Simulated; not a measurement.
Crystal: ThP.

```xyz
2
Lattice="0.0000 2.9120 2.9120 2.9120 0.0000 2.9120 2.9120 2.9120 0.0000" Properties=species:S:1:pos:R:3 pbc="T T T"
Th    2.9120    2.9120    2.9120
P     0.0000    0.0000    0.0000
```

| Property | Result |
| --- | --- |
| Program | unnamed code |
| Task | relaxation of cell and atoms |
| Functional | B3LYP |
| Potentials or basis | built-in PAW |
| Cutoff | 420 eV (not typed: the program's choice for these potentials) |
| k mesh | 5 × 5 × 5 |
| Occupations | cold, width 0.05 eV |
| Spin | no spin polarisation |

At the start: volume 24.69 Å³/atom.

**Question.** How do energy, volume and symmetry change on relaxing?

**Answer.** It ends after 5 steps and the volume is 25.87 Å³/atom (+4.8 %); space group Fm-3m (No. 225, to 0.05 Å).

The path:
```
step  energy change (eV)  largest force (eV/Å)  volume (Å³)
   1              0.0000                0.0000        49.39
   2             -0.0382                0.0000        52.11
   3             -0.0392                0.0000        51.76
   4             -0.0392                0.0000        51.73
   5             -0.0398                0.0000        51.73
```

Final structure:
```yaml
crystal:
  lattice:
    - [0.00000, 2.95741, 2.95741]
    - [2.95741, 0.00000, 2.95741]
    - [2.95741, 2.95741, 0.00000]
  atoms:
    - { symbol: Th, position: [0.50000, 0.50000, 0.50000] }
    - { symbol: P, position: [0.00000, 0.00000, 0.00000] }
```

Caveat: the k mesh is coarse (spacing up to 0.37 Å⁻¹), so the values aren't converged, least of all with exact exchange; the magnetic or orbital state may not be the lowest; the plane-wave basis is chosen anew once the cell has moved, so the energies of steps on either side of that aren't comparable; the PAW data sets come from PBE, with cores solved anew for the run's functional, which leaves a small shift of forces and pressure.

The B3LYP cell relaxation behind this (2 atoms in its input) needed 1.7 min of wall time on 2 threads of Arm Neoverse V1, with a peak memory of 1.1 GiB. The command was `dft run input.yaml --threads 2 --pin off --max-ram 5120MiB --backend cpu --events-out ev --progress --plain --runs-dir out`. The host was shared with other jobs. The program was a development build.
